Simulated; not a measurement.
# ZrTiN2: the effect of exact exchange

The system is ZrTiN2.

```
Zr Ti N
1.0
     1.57391    0.90870    5.11815
    -1.57391    0.90870    5.11815
     0.00000   -1.81740    5.11815
Zr Ti N
1 1 2
Direct
  0.50000 0.50000 0.50000
  0.00000 0.00000 0.00000
  0.25633 0.25633 0.25633
  0.74367 0.74367 0.74367
```

The cell comes from a database or a generator and needn't be the stable form of this composition.

Alike in all runs:

* Program: an electronic-structure code
* Task: single point
* Functional: HSE06 form with a typed share of exact exchange
* Potentials or basis: built-in PAW
* Cutoff: 420 eV (not typed: the program's choice for these potentials)
* k mesh: 5 × 5 × 5
* Occupations: fermi-dirac, width 0.05 eV
* Spin: no spin polarisation

Q: One run gave: pressure -7.1 GPa; largest force 0.17 eV/Å. Which exact exchange did it use?
A. 0.05
B. 0.15
C. 0.2
D. 0.1

A: B.

```csv
exact exchange,pressure (GPa),largest force (eV/Å)
0.05,-4.3,0.20
0.1,-5.7,0.19
0.15,-7.1,0.17
0.2,-8.4,0.16
```

Caveats: all runs use coarse meshes; the PAW data sets come from PBE, with cores solved anew for the run's functional, which leaves a small shift of forces and pressure; the thresholds are loose for stress.

Cost: 4 timed runs behind this (inputs of 4 atoms) took 48 to 54 s of wall time each, on 2 threads of Arm Neoverse N1. Launch command: `dft run input.yaml --threads 2 --pin off --max-ram 5632MiB --backend cpu --events-out ev --progress --plain --runs-dir out`. The hosts were shared, and the program was a development build.
